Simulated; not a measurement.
# SrLiAlF6: Eu on a Sr site

Level of theory: PBE+U (Eu 6 eV), collinear spin, scalar-relativistic; plane waves to 420 eV (PAW set soft_2), k-mesh 3×3×2 shifted by half a step. The host itself was relaxed with PBE.

The relaxed host crystal (Kohn–Sham gap 7.33 eV over the whole zone):

```cif
data_structure
_symmetry_space_group_name_H-M 'P 1'
_symmetry_Int_Tables_number 1
_cell_length_a 5.1558
_cell_length_b 5.1558
_cell_length_c 10.3544
_cell_angle_alpha 90.000
_cell_angle_beta 90.000
_cell_angle_gamma 120.000
_cell_volume 238.37
loop_
_atom_site_label
_atom_site_type_symbol
_atom_site_fract_x
_atom_site_fract_y
_atom_site_fract_z
_atom_site_occupancy
Li1 Li 0.33333 0.66667 0.25000 1
Li2 Li 0.66667 0.33333 0.75000 1
Sr1 Sr 0.00000 0.00000 0.00000 1
Sr2 Sr 0.00000 0.00000 0.50000 1
Al1 Al 0.66667 0.33333 0.25000 1
Al2 Al 0.33333 0.66667 0.75000 1
F1 F 0.38610 0.03154 0.14867 1
F2 F 0.61390 0.64544 0.64867 1
F3 F 0.35456 0.96846 0.64867 1
F4 F 0.03154 0.38610 0.64867 1
F5 F 0.96846 0.61390 0.35133 1
F6 F 0.96846 0.35456 0.14867 1
F7 F 0.64544 0.61390 0.14867 1
F8 F 0.64544 0.03154 0.35133 1
F9 F 0.03154 0.64544 0.85133 1
F10 F 0.38610 0.35456 0.35133 1
F11 F 0.61390 0.96846 0.85133 1
F12 F 0.35456 0.38610 0.85133 1
```

Supercell of 18 atoms, rows of the matrix [[-1,-1,0],[1,0,0],[0,0,1]] times the cell vectors; Eu on a Sr site at (0.000, 0.000, 0.000) in fractions of the cell above. Atoms are relaxed at the host's cell, from a start shaken by 0.03 Å near the defect; charged cells sit in a uniform background. The cell loses 1 of its 2 Sr, so this is a heavily doped crystal.

Nearest atoms to the Eu atom: in the perfect crystal F 2.46 Å, F 2.46 Å, F 2.46 Å, F 2.46 Å, F 2.46 Å, F 2.46 Å; charge +1: F 2.30 Å, F 2.30 Å, F 2.30 Å, F 2.30 Å, F 2.30 Å, F 2.30 Å; charge 0: F 2.47 Å, F 2.47 Å, F 2.47 Å, F 2.47 Å, F 2.47 Å, F 2.47 Å.

```csv
charge,moment of the cell (μB),moment on Eu (μB),4f electrons on Eu,gap of the cell on the mesh (eV),carriers
+1,6.00,5.86,6.1,2.64,none in the bands
0,7.00,6.76,7.0,3.79,none in the bands
```

On this mesh the host's own supercell has a gap of 7.50 eV.

The moment on Eu matches Eu3+ (4f6) at charge +1 and Eu2+ (4f7) at charge 0.

No formation energy is given, since the elements' reference energies were found without the U used here.

Caveats: open f or d shells may hold a state above the lowest; semilocal functionals make gaps too small, which shifts levels too; small supercell, so energies and levels can be off by tenths of an eV; one random start near the defect, so other minima are possible.

Europium substitutes for strontium as a divalent ion in the neutral cell and becomes trivalent when one electron is removed. Eu2+ and Sr2+ are nearly the same size, so the listed Eu–F distances barely change from the host, at 2.47 Å against 2.46 Å. Ionisation shortens them to 2.30 Å. The electron leaves a compact 4f shell that takes little part in bonding, so the contraction mainly reflects the stronger attraction between the smaller, more highly charged cation and the fluoride ions.

The neutral cell's gap is well below the host's, which suggests that filled 4f states lie above the fluorine 2p band. In the charged cell, the empty 4f state left by ionisation probably sets the lower edge of the empty states.

The moment of 6.00 μB at charge +1 is a spin moment only. Free Eu3+ has a nonmagnetic ground level because spin–orbit coupling, absent here, makes the spin and orbital contributions cancel. Neither gap can be read as an emission energy, which would require the relaxed excited state.

Cost: 6 of the runs behind this needed 1.2 s to 3.2 min of wall time each (median 36 s), on 8 threads of Arm Neoverse V1. Of these: PBE single point (18 atoms), 1.2 s; PBE cell relaxation (18 atoms), 26 s; PBE+U relaxation (2 runs, 18 atoms), 45 to 88 s each; PBE phonon run, 3.2 min. Launch command: `dft run input.yaml --threads 8 --pin off --max-ram 14336MiB --backend cpu --events-out ev --progress --plain --runs-dir out`. The times give a sense of scale, and aren't a controlled comparison. The machines were shared, so the times are rough. The program was a development build.
